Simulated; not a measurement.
**Several inputs for AgBr with iodine replacing Br**

Cell: a supercell of AgBr (rock salt type, Fm-3m) built from an entry of the Crystallography Open Database (COD) (the entry's cell lengths or inner coordinates differ somewhat from later room-temperature determinations), with all atoms left at the host's positions.

Space group Fm-3m (No. 225); a = 17.2209 Å.

| site | Wyckoff | site symmetry | x | y | z |
| --- | --- | --- | --- | --- | --- |
| Ag1 | 32f | .3m | 0.3333 | 0.8333 | 0.8333 |
| Ag2 | 24e | 4m.m | 0.5000 | 0.0000 | 0.8333 |
| Ag6 | 48h | m.m2 | 0.8333 | 0.1667 | 0.0000 |
| Ag27 | 4a | m-3m | 0.0000 | 0.5000 | 0.5000 |
| I | 4b | m-3m | 0.5000 | 0.0000 | 0.0000 |
| Br29 | 48i | m.m2 | 0.6667 | 0.1667 | 0.0000 |
| Br32 | 32f | .3m | 0.8333 | 0.1667 | 0.1667 |
| Br42 | 24e | 4m.m | 0.0000 | 0.5000 | 0.3333 |

One atom of each set is listed; the run and its k-mesh use a cell of 54 atoms with edges of 12.18, 12.18, 12.18 Å.

Reference run. Method: Kohn–Sham DFT, PBE, plane waves and PAW, scalar-relativistic, 420 eV cutoff, Γ-centred 2×2×2 k-points, Fermi–Dirac smearing 0.01 eV.

It gives V_zz (10²¹ V/m²) Br29 -1.02 (η 0.29), Ag2 -0.65 (η 0.00), among others. Each of these runs changes the input as listed (caps on SCF iterations aside):

A. hamiltonian.dispersion: not typed → d3bjatm
B. hamiltonian.hubbard: not typed → {sites: [{species: Ag, l: d, u_eff: 1.0}], double_counting: amf}; basis.ecutrho_ratio: not typed → 6

Task: Which of these changes matter for the gradients?

Result: 

```json
{"run": "A", "Br29 V_zz (η)": "-1.02 (0.29)", "Ag2 V_zz (η)": "-0.65 (0.00)", "largest change of a gradient tensor, all atoms": "0.00", "note": "converged"}
{"run": "B", "Br29 V_zz (η)": "-1.02 (0.29)", "Ag2 V_zz (η)": "-0.65 (0.00)", "largest change of a gradient tensor, all atoms": "0.00", "note": "converged"}
```

None of them moves a gradient tensor by more than 0.01.

On the reference run: The defect repeats with the cell of 54 atoms, so it feels its images: sites between two images don't show the values beside a lone defect, and zeros or small values of η there can come from the images' arrangement. Without spin–orbit coupling the gradients at and beside I can be off by some per cent, at some sites by more. With a gap of 0.7 eV on this mesh, small gradients can still move by 0.1 × 10²¹ V/m² or more as the k-mesh gets denser. The neighbours have not yet relaxed around the defect (largest force 0.20 eV/Å), so a real crystal will differ.

Time and hardware: 3 timed runs behind this (inputs of 54 atoms) took 65 s to 1.7 min of wall time each, on 4 threads of Arm Neoverse V1. Launch command: `dft run input.yaml --threads 4 --pin off --max-ram 8192MiB --backend cpu --events-out ev --progress --plain --runs-dir out`. The machines were shared with other jobs. The program was a development build.
